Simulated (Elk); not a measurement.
# Momentum density of Pb (Im-3m)

```yaml
crystal:
  lattice:
    - [-1.97966, 1.97966, 1.97966]
    - [1.97966, -1.97966, 1.97966]
    - [1.97966, 1.97966, -1.97966]
  atoms:
    - { symbol: Pb, position: [0.00000, 0.00000, 0.00000] }
```

The conventional cell has a = 3.959 Å, b = 3.959 Å, c = 3.959 Å, α = 90.00°, β = 90.00°, γ = 90.00°. Pb (atom 1) is surrounded by 8 Pb at 3.43 Å.

Computed, not measured; unless marked otherwise by PBEsol, all-electron APW+lo in Elk 11.2.3 with local patches, scalar-relativistic. k mesh 10×10×10, Fermi-Dirac smearing of 0.054 eV, RKmax 7.5. Cell and positions are as listed in the database, not relaxed. The structure is one entry of a database and needn't be the stable phase.

The momentum density of the 14 electrons in bands (cores left out) is summed up to 8 bohr⁻¹ and integrated over planes: J(p) = ∬ ρ(p) d²p⊥, in electrons a cell per bohr⁻¹, impulse approximation, no correlation correction.

**Question.** What are the directional profiles (Cartesian directions)?

**Answer.** 

| p (bohr⁻¹) | J[100] | J[110] | J[111] |
| --- | --- | --- | --- |
| 0.00 | 5.465 | 5.396 | 5.426 |
| 0.25 | 5.095 | 5.101 | 5.065 |
| 0.50 | 4.252 | 4.290 | 4.273 |
| 0.75 | 2.875 | 2.906 | 2.918 |
| 1.00 | 2.259 | 2.249 | 2.246 |
| 1.25 | 2.034 | 2.029 | 2.038 |
| 1.50 | 1.760 | 1.753 | 1.776 |
| 1.75 | 1.439 | 1.460 | 1.431 |
| 2.00 | 1.155 | 1.146 | 1.131 |
| 2.25 | 0.887 | 0.873 | 0.882 |
| 2.50 | 0.625 | 0.636 | 0.660 |
| 2.75 | 0.450 | 0.451 | 0.442 |
| 3.00 | 0.318 | 0.315 | 0.307 |
| 3.25 | 0.209 | 0.210 | 0.212 |
| 3.50 | 0.137 | 0.139 | 0.142 |
| 3.75 | 0.091 | 0.090 | 0.089 |
| 4.00 | 0.060 | 0.060 | 0.060 |

**Question.** How many electrons have |p| along the first direction under 4 bohr⁻¹?

**Answer.** Twice the area under J[100] is 13.17 (the cutoff trims the planes, and the coarse grid in p adds an error of a per cent or so) of 14; the rest lies at higher momentum, in the tails that orthogonality to the cores and any tightly bound shells give, or beyond the cutoff.

Keep in mind: no spin-orbit coupling on heavy atoms; this read-out of Elk was held against a second program or published values on a few crystals only; momentum cutoff trims the tails of tight shells; anisotropy of a metal carries mesh noise.

Run time: the Elk run behind this took 46 s of wall time on one thread of Arm Neoverse V2. The command was `OMP_NUM_THREADS=1 elk`. The host was shared with other jobs.
